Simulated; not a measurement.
**Li2O under changes of volume**

One of the cells (8.399 Å³/atom); the others are scaled copies at fixed shape and fractional positions:

```
CELL_PARAMETERS angstrom
0.00000 2.32685 2.32685
2.32685 0.00000 2.32685
2.32685 2.32685 0.00000
ATOMIC_POSITIONS crystal
O 0.00000 0.00000 0.00000
Li 0.25000 0.25000 0.25000
Li 0.75000 0.75000 0.75000
```

The cell comes from a database or a generator and needn't be the stable form of this composition.

```yaml
Program: an electronic-structure code
Functional: r2SCAN
Potentials_or_basis: all-electron LAPW, scalar-relativistic
Cutoff: 254 eV (chosen from the basis error)
Basis_error_allowed: 0.002 eV/atom
k_mesh: 10 × 10 × 10
Occupations: fermi-dirac, width 0.05 eV
Spin: no spin polarisation
```

| volume (Å³/atom) | energy over the lowest point (meV/atom) | pressure (GPa) | gap on the mesh (eV) |
| --- | --- | --- | --- |
| 7.895 | 0.00 | 0.8 | 5.79 |
| 8.063 | 0.11 | -1.0 | 5.74 |
| 8.231 | 2.02 | -2.6 | 5.70 |
| 8.399 | 5.58 | -4.1 | 5.66 |
| 8.567 | 10.62 | -5.5 | 5.61 |
| 8.735 | ? | ? | ? |
| 8.903 | 24.59 | -7.8 | 5.37 |

**Question.** What does the run at 8.735 Å³/atom give?

**Answer.** Energy over the lowest point 17.00 meV/atom; pressure -6.7 GPa; gap on the mesh 5.51 eV.

Worked out: A Birch-Murnaghan fit of order 3 (a polynomial in V^(-2/3)) to the other rows has its minimum at 7.97 Å³/atom with B0 = V·E''(V) = 87 GPa and B' = 3.8. It gives 17.00 meV/atom at 8.735 Å³/atom, against the run's 17.00, and -dE/dV = -6.7 GPa, against -6.7. A parabola through the other rows of the gap, of slope -5.27 eV per unit of ln V there, gives 5.49 eV, against the run's 5.51.

Energies are extrapolated to zero smearing.

A mesh can miss the band edges.

Time and hardware: 7 timed runs behind this (r2SCAN single point; inputs of 3 atoms) needed 2.9 s of wall time each, on 2 threads of Arm Neoverse V1. Launch command: `dft run input.yaml --threads 2 --pin off --max-ram 6144MiB --backend cpu --events-out ev --progress --plain --runs-dir out`. The hosts were shared, and the program was a development build.
